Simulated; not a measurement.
SrCd2As2 (P-3m1) from a database of computed structures, relaxed with r2SCAN, was run under altered settings. All numbers are computed, without spin polarisation but where a row says otherwise.

```
CELL_PARAMETERS angstrom
4.47783 0.00000 0.00000
-2.23891 3.87791 0.00000
0.00000 0.00000 7.44829
ATOMIC_POSITIONS crystal
Sr 0.00000 0.00000 0.00000
Cd 0.33333 0.66667 0.63193
Cd 0.66667 0.33333 0.36807
As 0.66667 0.33333 0.74882
As 0.33333 0.66667 0.25118
```

The base run's other keys:
```yaml
kpoints:
  mp_grid: { grid: [6, 6, 2] }
hamiltonian:
  xc: hse06
scf:
  occupations: { method: fixed }
  n_extra_bands: 5
```

It takes 19 iterations with 2551 plane waves at 420 eV and 14 k points, and leaves a mean stress of +0.15 GPa. The gap over this mesh is 0.871 eV. It ran on 4 threads of Intel(R) Xeon(R) Processor @ 2.50GHz (Skylake/Cascade Lake) (shared host).

Outcomes, with energy and stress as changes against the base:
```
                                  setting    outcome  ΔF (meV/atom)  Δ mean stress (GPa)  gap on the mesh (eV)  iterations  wall time
 PBE hybrid, exx coeff 0.2, omega 0.3 1/Å  converged              –                 +0.3                 0.621          18      100 s
PBE hybrid, exx coeff -0.2, omega 0.3 1/Å    refused              –                    –                     –           –     0.06 s
                       basis.ecutwfc: 500  converged           -3.2                  0.0                 0.872          18      2 min
```
A dash marks a value that wasn't obtained or can't be compared. Stress is positive in compression. The base took 2.2 min. The base's mesh is coarse for a hybrid, so its own values aren't converged.

- PBE hybrid, exx coeff 0.2, omega 0.3 1/Å. That is 20 % exact exchange, screened with ω = 0.3 1/Å, against HSE06's 25 % screened at 0.208 1/Å. The mean stress moves by +0.3 GPa and the gap on the mesh by -0.250 eV (to 0.621). Totals of different functionals aren't comparable.
- PBE hybrid, exx coeff -0.2, omega 0.3 1/Å. The input is refused before any iteration. Error: invalid value for `hamiltonian.xc.exx.coeff`: must be finite and in (0, 1]; got -0.2
- basis.ecutwfc: 500. 3297 plane waves in place of 2551. The free energy moves by -3.2 meV an atom, the mean stress by 0.0 GPa and the gap on the mesh by 0.000 eV (to 0.872). The base cutoff was converged to that degree.

Spin-orbit coupling is left out.

The program warns that its thresholds are loose for a hybrid's stress.

The meshes of the hybrids are coarse, so their gaps aren't converged to the digits shown.
